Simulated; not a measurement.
C on a P site in InP

The calculation used an electronic-structure code, DFT PBE, scalar-relativistic, plane waves, PAW. (420 eV cutoff, 3×3×3 k-mesh, Gaussian smearing of 0.02 eV, collinear spin in charge 0 alone)

Host crystal, relaxed:

```
CELL_PARAMETERS angstrom
0.00000 2.97989 2.97989
2.97989 0.00000 2.97989
2.97989 2.97989 0.00000
ATOMIC_POSITIONS crystal
In 0.00000 0.00000 0.00000
P 0.75000 0.75000 0.75000
```

Supercell of 16 atoms, rows in host cell vectors: 0 -2 2; 0 0 2; -2 0 2. Atoms relax at the host's cell from a start displaced at random by 0.06 Å near the defect, so other minima may exist. The cell is small, so energies carry finite-size errors of tenths of an eV. The host's Kohn–Sham gap is 0.44 eV.

Defect: C on a P site, charge 0.

Command:

```bash
dft run input.yaml --threads 4 --pin off --max-ram 8192MiB --backend cpu --events-out ev --progress --plain --runs-dir out
```

The input:

```yaml
crystal:
  lattice:
    - [0.0, 5.9597881066, -5.9597881066]
    - [5.9597881066, 5.9597881066, 0.0]
    - [5.9597881066, 0.0, -5.9597881066]
  atoms:
    - { symbol: In, position: [0.0046768077, 0.0025242434, 0.5108814665], spin: 0.2 }
    - { symbol: In, position: [0.0, 0.5, 0.5] }
    - { symbol: In, position: [0.5, 0.0, 0.5] }
    - { symbol: In, position: [0.5, 0.5, 0.5] }
    - { symbol: In, position: [-0.0029971417, 0.0073566207, 0.9908855966], spin: 0.2 }
    - { symbol: In, position: [0.006794564, 0.4994607186, 1.0004548773], spin: 0.2 }
    - { symbol: In, position: [0.4991882875, 0.0019045218, 1.0007685087], spin: 0.2 }
    - { symbol: In, position: [0.5, 0.5, 1.0] }
    - { symbol: C, position: [0.1338830824, 0.1264690382, 0.1138151902], spin: 0.2 }
    - { symbol: P, position: [0.125, 0.625, 0.125] }
    - { symbol: P, position: [0.625, 0.125, 0.125] }
    - { symbol: P, position: [0.625, 0.625, 0.125] }
    - { symbol: P, position: [0.125, 0.125, 0.625] }
    - { symbol: P, position: [0.125, 0.625, 0.625] }
    - { symbol: P, position: [0.625, 0.125, 0.625] }
    - { symbol: P, position: [0.625, 0.625, 0.625] }
  host:
    lattice:
      - [0.0, 2.9798940533, 2.9798940533]
      - [2.9798940533, 0.0, 2.9798940533]
      - [2.9798940533, 2.9798940533, 0.0]
    atoms:
      - { symbol: In, position: [0.0, 0.0, 0.0] }
      - { symbol: P, position: [0.75, 0.75, 0.75] }
basis:
  ecutwfc: 420
  xc_grid: 2
kpoints:
  mp_grid: { grid: [3, 3, 3], shift: [0.0, 0.0, 0.0] }
hamiltonian:
  xc: pbe
scf:
  occupations: { method: gaussian, width: 0.02 }
output:
  forces: true
  stress: false
  eigenvalues: true
  populations: true
  charged_corrections:
    defect_position: [0.125, 0.125, 0.125]
    epsilon: [[15.0788, 0.0, 0.0], [0.0, 15.0788, 0.0], [0.0, 0.0, 15.0788]]
magnetization:
  spin_polarized: true
relax:
  adjacent_minimum: "off"
  f_tol: 0.025
  max_steps: 45
```

From the output:

```
Warning: RAYON_NUM_THREADS=4 ignored (pool sized by the plan → 4); use --threads N
Crystal: 16 atoms, lattice volume = 423.372 Å³
Basis set: ecut = 420 eV, 8363 PW (Γ), exchange–correlation on 120×120×120 points (8 copies of the dense FFT grid, shifted against one another)
Bands: 88, of which v1, the nominal top of the filled ones, is band 72 counted from 1 (71 counted from 0)
Symmetry: 1 space group operations
Space group: P1 (ITA 1), of the structure as read, at distance tolerance 7.5e-5 Å
k-points: 14 of 27 (time reversal used)
relax step   1: F+E_penalty+E_count = -50322.22336919 eV  Δ(F+E_penalty+E_count) = +0.000e0 eV  max|allowed force component| = 1.460e0 eV/Å  Δτ_max = 0.0000 Å
relax step   2: F+E_penalty+E_count = -50323.17474542 eV  Δ(F+E_penalty+E_count) = -9.514e-1 eV  max|allowed force component| = 6.757e-1 eV/Å  Δτ_max = 0.1950 Å
relax step   3: F+E_penalty+E_count = -50323.45516912 eV  Δ(F+E_penalty+E_count) = -2.804e-1 eV  max|allowed force component| = 1.804e-1 eV/Å  Δτ_max = 0.1941 Å
relax step   4: F+E_penalty+E_count = -50323.47071923 eV  Δ(F+E_penalty+E_count) = -1.555e-2 eV  max|allowed force component| = 1.971e-2 eV/Å  Δτ_max = 0.0345 Å
relax step   5: F+E_penalty+E_count = -50323.47071924 eV  Δ(F+E_penalty+E_count) = -6.286e-9 eV  max|allowed force component| = 1.969e-2 eV/Å  Δτ_max = 0.0000 Å
SCF converged after 3 iterations
Free energy (F): -50323.470719 eV
E sigma→0 (E₀):  -50323.469146 eV
Fermi energy:    5.889072 eV
```

The relaxation gained 1.25 eV in 5 steps. It took 7.9 min on 4 threads of Intel(R) Xeon(R) Processor @ 2.10GHz (Emerald Rapids), with other jobs on the host, peak memory 1.6 GiB.